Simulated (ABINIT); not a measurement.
# CaF2 (Fluorite) (Fm-3m) in ABINIT: further runs

One crystal, CaF2 (Fluorite), is run at these levels: PBE; tasks: single point.

Program: ABINIT 10.8.3 (patched build). These are calculated values, not measurements. Logs are shortened: lines on timing, memory, paths and dates and some standing lists are left out, and cuts for length are marked. The log counts tension as positive stress, the text compression.

### Step 1. The crystal as given

Symmetry: Fm-3m, No. 225, cubic system. The conventional cell has a = 5.462 Å, b = 5.462 Å, c = 5.462 Å, α = 90.00°, β = 90.00°, γ = 90.00°. Around Ca (site symmetry m-3m) lie 8 F at 2.37 Å. F (site symmetry -43m) has 4 Ca at 2.37 Å as nearest neighbours.

### Step 2. Single point, PBE

Contents of run.abi:

```
# Pseudopotentials
pp_dirpath "./"
pseudos "20_Ca_10_2.3_2.7_pbe_n_v1.0.psp8, 09_F_7_1.5_1.5_pbe_n_v1.0.psp8"

# Structure
acell 7.2985328152 7.2985328152 7.2985328152
rprim
     0.0000000000     0.7071067812     0.7071067812
     0.7071067812     0.0000000000     0.7071067812
     0.7071067812     0.7071067812     0.0000000000
ntypat 2
znucl 20 9
natom 3
typat 1 2 2
xred
     0.0000000000     0.0000000000     0.0000000000
     0.7500000000     0.7500000000     0.7500000000
     0.2500000000     0.2500000000     0.2500000000

# Plane-wave basis
ecut 40.0

# k points
kptopt 1
ngkpt 8 8 8
nshiftk 1
shiftk 0.0 0.0 0.0

# Exchange and correlation
ixc 11

# Bands and occupations
nband 16
occopt 3
tsmear 0.05 eV

# SCF cycle
nstep 100
tolvrs 1.0e-10

# Output
iomode 3
prtwf 0
prteig 0
prtebands 0
enunit 1
prtden 1
prtvha 1
prtvclmb 1
prtpot 1
prtelf 1
```

Potentials or basis: SPMS NC PBE v1.0.

Command:

```
$ abinit run.abi > log 2>&1
```

run.abo:

```text
.Version 10.8.3 of ABINIT
 Symmetries : space group Fm -3 m (#225); Bravais cF (face-center cubic)
================================================================================
 Values of the parameters that define the memory need of the present run
     intxc =       0    ionmov =       0      iscf =       7    lmnmax =       6
     lnmax =       6     mgfft =      45  mpssoang =       3    mqgrid =    3001
     natom =       3  nloc_mem =       1    nspden =       1   nspinor =       1
    nsppol =       1      nsym =      48    n1xccc =    2501    ntypat =       2
    occopt =       3   xclevel =       2
       mpw =        3341          nfft =       91125          nkpt =          29
================================================================================
================================================================================

--------------------------------------------------------------------------------
------------- Echo of variables that govern the present computation ------------
--------------------------------------------------------------------------------
 -outvars: echo values of preprocessed input variables --------
            acell      7.2985328152E+00  7.2985328152E+00  7.2985328152E+00 Bohr
              amu      4.00780000E+01  1.89984032E+01
             ecut      4.00000000E+01 Hartree
           enunit           1
              ixc          11
         kptrlatt        8    0    0      0    8    0      0    0    8
          kptrlen      5.83882625E+01
            natom           3
            nband          16
            ngfft          45      45      45
             nkpt          29
            nstep         100
             nsym          48
           ntypat           2
           occopt           3
        prtebands           0
           prteig           0
           prtelf           1
           prtpot           1
         prtvclmb           1
           prtvha           1
            prtwf           0
            rprim      0.0000000000E+00  7.0710678120E-01  7.0710678120E-01
                       7.0710678120E-01  0.0000000000E+00  7.0710678120E-01
                       7.0710678120E-01  7.0710678120E-01  0.0000000000E+00
          spgroup         225
           tolvrs      1.00000000E-10
           tsmear      1.83746611E-03 Hartree
            typat      1  2  2
           xangst      0.0000000000E+00  0.0000000000E+00  0.0000000000E+00
                       4.0964999973E+00  4.0964999973E+00  4.0964999973E+00
                       1.3654999991E+00  1.3654999991E+00  1.3654999991E+00
            xcart      0.0000000000E+00  0.0000000000E+00  0.0000000000E+00
                       7.7412630697E+00  7.7412630697E+00  7.7412630697E+00
                       2.5804210232E+00  2.5804210232E+00  2.5804210232E+00
             xred      0.0000000000E+00  0.0000000000E+00  0.0000000000E+00
                       7.5000000000E-01  7.5000000000E-01  7.5000000000E-01
                       2.5000000000E-01  2.5000000000E-01  2.5000000000E-01
            znucl       20.00000    9.00000

================================================================================

 chkinp: Checking input parameters for consistency.

================================================================================
== DATASET  1 ==================================================================

--- !DatasetInfo
iteration_state: {dtset: 1, }
dimensions: {natom: 3, nkpt: 29, mband: 16, nsppol: 1, nspinor: 1, nspden: 1, mpw: 3341, }
cutoff_energies: {ecut:  40.0, pawecutdg:  -1.0, }
electrons: {nelect:   2.40000000E+01, charge:   0.00000000E+00, occopt:   3.00000000E+00, tsmear:   1.83746611E-03, }
meta: {optdriver: 0, ionmov: 0, optcell: 0, iscf: 7, paral_kgb: 0, }
...

 Exchange-correlation functional for the present dataset will be:
  GGA: Perdew-Burke-Ernzerhof functional - ixc=11
  J.P.Perdew, K.Burke, M.Ernzerhof, PRL 77, 3865 (1996)

 Real(R)+Recip(G) space primitive vectors, cartesian coordinates (Bohr,Bohr^-1):
 R(1)=  0.0000000  5.1608420  5.1608420  G(1)= -0.0968834  0.0968834  0.0968834
 R(2)=  5.1608420  0.0000000  5.1608420  G(2)=  0.0968834 -0.0968834  0.0968834
 R(3)=  5.1608420  5.1608420  0.0000000  G(3)=  0.0968834  0.0968834 -0.0968834
 Unit cell volume ucvol=  2.7491073E+02 bohr^3
 Angles (23,13,12)=  6.00000000E+01  6.00000000E+01  6.00000000E+01 degrees

 getcut: wavevector=  0.0000  0.0000  0.0000  ngfft=  45  45  45
         ecut(hartree)=     40.000   => boxcut(ratio)=   2.11749

--- Pseudopotential description ------------------------------------------------
- pspini: atom type   1  psp file is ./20_Ca_10_2.3_2.7_pbe_n_v1.0.psp8
    8   11    2    4       400   0.00000      pspcod,pspxc,lmax,lloc,mmax,r2well
    3.99000000000000    6.00000000000000    0.00000000000000   rchrg,fchrg,qchrg
     nproj     2     2     2
     extension_switch     1

- pspini: atom type   2  psp file is ./09_F_7_1.5_1.5_pbe_n_v1.0.psp8
    8   11    2    4       600   0.00000      pspcod,pspxc,lmax,lloc,mmax,r2well
    5.99000000000000    2.50000000000000    0.00000000000000   rchrg,fchrg,qchrg
     nproj     2     2     1
     extension_switch     1

   6.52174943E+02                                ecore*ucvol(ha*bohr**3)
--------------------------------------------------------------------------------

================================================================================

--- !BeginCycle
iteration_state: {dtset: 1, }
solver: {iscf: 7, nstep: 100, nline: 4, wfoptalg: 0, }
tolerances: {tolvrs: 1.00E-10, }
...

     iter   Etot(hartree)      deltaE(h)  residm     vres2
 ETOT  1  -88.198830365287    -8.820E+01 8.503E-02 2.674E+02
 ETOT  2  -88.227084252039    -2.825E-02 6.764E-03 3.571E+02
 ETOT  3  -88.313426904412    -8.634E-02 4.253E-03 4.462E+00
 ETOT  4  -88.314193215988    -7.663E-04 1.655E-03 8.935E-02
 ETOT  5  -88.314204568216    -1.135E-05 8.217E-04 5.049E-03
 ETOT  6  -88.314204808088    -2.399E-07 1.096E-03 6.071E-04
 ETOT  7  -88.314204835752    -2.766E-08 3.727E-04 1.518E-05
 ETOT  8  -88.314204836119    -3.673E-10 5.602E-04 7.181E-07
 ETOT  9  -88.314204836190    -7.066E-11 2.456E-04 3.474E-09
 ETOT 10  -88.314204836193    -2.700E-12 2.273E-04 2.830E-11

 At SCF step   10       vres2   =  2.83E-11 < tolvrs=  1.00E-10 =>converged.

 Compute ELF
--------------------------------------------------------------------------------

 Compute kinetic energy density

 Compute gradient of the electron density
 Electron Localization Function (ELF) [min:0;max:1]
)     Maximum=    8.7125E-01  at reduced coord.    0.8667    0.9778    0.9778
)     Minimum=    2.1505E-03  at reduced coord.    0.5111    0.4889    0.4889
   Integrated=    7.8242E+01

--------------------------------------------------------------------------------
 End of ELF section

 Cartesian components of stress tensor (hartree/bohr^3)
  sigma(1 1)= -6.59165097E-05  sigma(3 2)=  0.00000000E+00
  sigma(2 2)= -6.59165097E-05  sigma(3 1)=  0.00000000E+00
  sigma(3 3)= -6.59165097E-05  sigma(2 1)=  0.00000000E+00

--- !ResultsGS
iteration_state: {dtset: 1, }
comment   : Summary of ground state results
lattice_vectors:
- [  0.0000000,   5.1608420,   5.1608420, ]
- [  5.1608420,   0.0000000,   5.1608420, ]
- [  5.1608420,   5.1608420,   0.0000000, ]
lattice_lengths: [   7.29853,    7.29853,    7.29853, ]
lattice_angles: [ 60.000,  60.000,  60.000, ] # degrees, (23, 13, 12)
lattice_volume:   2.7491073E+02
convergence: {deltae: -2.700E-12, res2:  2.830E-11, residm:  2.273E-04, diffor: null, }
etotal    :  -8.83142048E+01
entropy   :   0.00000000E+00
fermie    :   1.45644477E-01
cartesian_stress_tensor: # hartree/bohr^3
- [ -6.59165097E-05,   0.00000000E+00,   0.00000000E+00, ]
- [  0.00000000E+00,  -6.59165097E-05,   0.00000000E+00, ]
- [  0.00000000E+00,   0.00000000E+00,  -6.59165097E-05, ]
pressure_GPa:   1.9393E+00
xred      :
- [  0.0000E+00,   0.0000E+00,   0.0000E+00, Ca]
- [  7.5000E-01,   7.5000E-01,   7.5000E-01,  F]
- [  2.5000E-01,   2.5000E-01,   2.5000E-01,  F]
cartesian_forces: # hartree/bohr
- [ -1.39132087E-28,   1.39132087E-28,   4.17396262E-28, ]
- [  6.95660437E-29,  -4.86962306E-28,  -2.08698131E-28, ]
- [  6.95660437E-29,   3.47830218E-28,  -2.08698131E-28, ]
force_length_stats: {min:   4.11558264E-28, max:   5.34346920E-28, mean:   4.69118038E-28, }
...

 Integrated electronic density in atomic spheres:
 ------------------------------------------------
 Atom  Sphere_radius  Integrated_density
    1        2.00000          7.57255129
    2        2.00000          7.07471026
    3        2.00000          7.07471026
================================================================================

 ----iterations are completed or convergence reached----

 Mean square residual over all n,k,spin=   25.028E-07; max=  22.726E-05
 reduced coordinates (array xred) for    3 atoms
       0.000000000000      0.000000000000      0.000000000000
       0.750000000000      0.750000000000      0.750000000000
       0.250000000000      0.250000000000      0.250000000000
 rms dE/dt=  2.6867E-27; max dE/dt=  6.4623E-27; dE/dt below (all hartree)
    1       0.000000000000      0.000000000000      0.000000000000
    2       0.000000000000      0.000000000000      0.000000000000
    3       0.000000000000      0.000000000000     -0.000000000000

 cartesian coordinates (angstrom) at end:
    1      0.00000000000000     0.00000000000000     0.00000000000000
    2      4.09649999728889     4.09649999728889     4.09649999728889
    3      1.36549999909630     1.36549999909630     1.36549999909630

 cartesian forces (hartree/bohr) at end:
    1     -0.00000000000000     0.00000000000000     0.00000000000000
    2      0.00000000000000    -0.00000000000000    -0.00000000000000
    3      0.00000000000000     0.00000000000000    -0.00000000000000
 frms,max,avg= 2.7240533E-28 4.8696231E-28   0.000E+00  0.000E+00  0.000E+00 h/b

 cartesian forces (eV/Angstrom) at end:
    1     -0.00000000000000     0.00000000000000     0.00000000000000
    2      0.00000000000000    -0.00000000000000    -0.00000000000000
    3      0.00000000000000     0.00000000000000    -0.00000000000000
 frms,max,avg= 1.4007645E-26 2.5040609E-26   0.000E+00  0.000E+00  0.000E+00 e/A
 length scales=  7.298532815200  7.298532815200  7.298532815200 bohr
              =  3.862217236211  3.862217236211  3.862217236211 angstroms
 Fermi (or HOMO) energy (eV) =   3.96319   Average Vxc (eV)=  -9.69961
 Eigenvalues (   eV  ) for nkpt=  29  k points:
 kpt#   1, nband= 16, wtk=  0.00195, kpt=  0.0000  0.0000  0.0000 (reduced coord)
 -35.39152  -19.12460  -18.35224  -16.30826  -16.30826  -16.30826   -1.37631   -1.37631
  -1.37631    0.45687    0.45687    0.45687    8.04855    9.85594    9.85594   11.89116
 prteigrs : prtvol=0 or 1, do not print more k-points.

--- !EnergyTerms
iteration_state     : {dtset: 1, }
comment             : Components of total free energy in Hartree
kinetic             :  4.47178608758114E+01
hartree             :  2.23940625541615E+01
xc                  : -1.86048559025595E+01
Ewald energy        : -6.00259886781714E+01
psp_core            :  2.37231531115735E+00
local_psp           : -7.82791146439671E+01
non_local_psp       : -8.88484352624699E-01
internal            : -8.83142048361926E+01
'-kT*entropy'       :  1.87990621797807E-15
total_energy        : -8.83142048361926E+01
total_energy_eV     : -2.40315193880432E+03
band_energy         : -9.15814891899456E+00
...

 Cartesian components of stress tensor (hartree/bohr^3)
  sigma(1 1)= -6.59165097E-05  sigma(3 2)=  0.00000000E+00
  sigma(2 2)= -6.59165097E-05  sigma(3 1)=  0.00000000E+00
  sigma(3 3)= -6.59165097E-05  sigma(2 1)=  0.00000000E+00

-Cartesian components of stress tensor (GPa)         [Pressure=  1.9393E+00 GPa]
- sigma(1 1)= -1.93933067E+00  sigma(3 2)=  0.00000000E+00
- sigma(2 2)= -1.93933067E+00  sigma(3 1)=  0.00000000E+00
- sigma(3 3)= -1.93933067E+00  sigma(2 1)=  0.00000000E+00

== END DATASET(S) ==============================================================
================================================================================

 -outvars: echo values of variables after computation  --------
            acell      7.2985328152E+00  7.2985328152E+00  7.2985328152E+00 Bohr
           etotal     -8.8314204836E+01
            fcart     -1.3913208731E-28  1.3913208731E-28  4.1739626192E-28
                       6.9566043653E-29 -4.8696230557E-28 -2.0869813096E-28
                       6.9566043653E-29  3.4783021826E-28 -2.0869813096E-28
            rprim      0.0000000000E+00  7.0710678120E-01  7.0710678120E-01
                       7.0710678120E-01  0.0000000000E+00  7.0710678120E-01
                       7.0710678120E-01  7.0710678120E-01  0.0000000000E+00
           strten     -6.5916509730E-05 -6.5916509730E-05 -6.5916509730E-05
                       0.0000000000E+00  0.0000000000E+00  0.0000000000E+00
           xangst      0.0000000000E+00  0.0000000000E+00  0.0000000000E+00
                       4.0964999973E+00  4.0964999973E+00  4.0964999973E+00
                       1.3654999991E+00  1.3654999991E+00  1.3654999991E+00
             xred      0.0000000000E+00  0.0000000000E+00  0.0000000000E+00
                       7.5000000000E-01  7.5000000000E-01  7.5000000000E-01
                       2.5000000000E-01  2.5000000000E-01  2.5000000000E-01
 Calculation completed.
```

It took 46 s on 1 thread of Arm Neoverse V2, shared host; peak memory 0.1 GiB.

Results:

| Property | Result |
| --- | --- |
| Free energy | -2403.1519 eV |
| Pressure | 1.9 GPa |
| Band gap on the k mesh | 7.34 eV, indirect (least direct gap 7.59 eV) |
| Valence electrons inside the program's atomic spheres | Ca 7.57; F 7.07 |

### Step 3. Single point, PBE

Edit run.abi of step 2 so:

```diff
@@ -2,3 +2,3 @@
 pp_dirpath "./"
-pseudos "20_Ca_10_2.3_2.7_pbe_n_v1.0.psp8, 09_F_7_1.5_1.5_pbe_n_v1.0.psp8"
+pseudos "Ca.GGA_PBE-JTH.xml, F.GGA_PBE-JTH.xml"
 
@@ -20,3 +20,5 @@
 # Plane-wave basis
-ecut 40.0
+ecut 23.0
+pawecutdg 45.0
+pawxcdev 0
 
@@ -38,3 +40,3 @@
 nstep 100
-tolvrs 1.0e-10
+tolvrs 1.0e-9
 
@@ -50,2 +52 @@
 prtpot 1
-prtelf 1
```

Potentials or basis: JTH PAW PBE v2.0.

Command:

```
$ abinit run.abi > log 2>&1
```

Run time: 19 s. Hardware: 1 thread of Arm Neoverse V2, shared host; peak memory 0.13 GiB.

It converged, with:

```yaml
Free_energy: -2342.6594 eV
Pressure: 2.0 GPa
Band_gap_on_the_k_mesh: 7.29 eV, indirect (least direct gap 7.54 eV)
Valence_electrons_inside_the_program's_atomic_spheres: Ca 7.41; F 5.71
```

Levels at points of the mesh, in eV from the valence-band top:
| k point | band 9 | band 10 | band 11 | band 12 | band 13 | band 14 | band 15 | band 16 |
| --- | --- | --- | --- | --- | --- | --- | --- | --- |
| (0.00, 0.00, 0.00) | -2.10 | -0.26 | -0.26 | -0.26 | 7.29 | 9.17 | 9.17 | 11.23 |
| (0.50, 0.00, 0.00) | -1.29 | -1.24 | -0.84 | -0.84 | 9.39 | 9.39 | 9.75 | 10.86 |
| (0.50, 0.50, 0.00) | -1.65 | -0.36 | -0.36 | 0.00 | 8.13 | 9.52 | 10.08 | 10.87 |
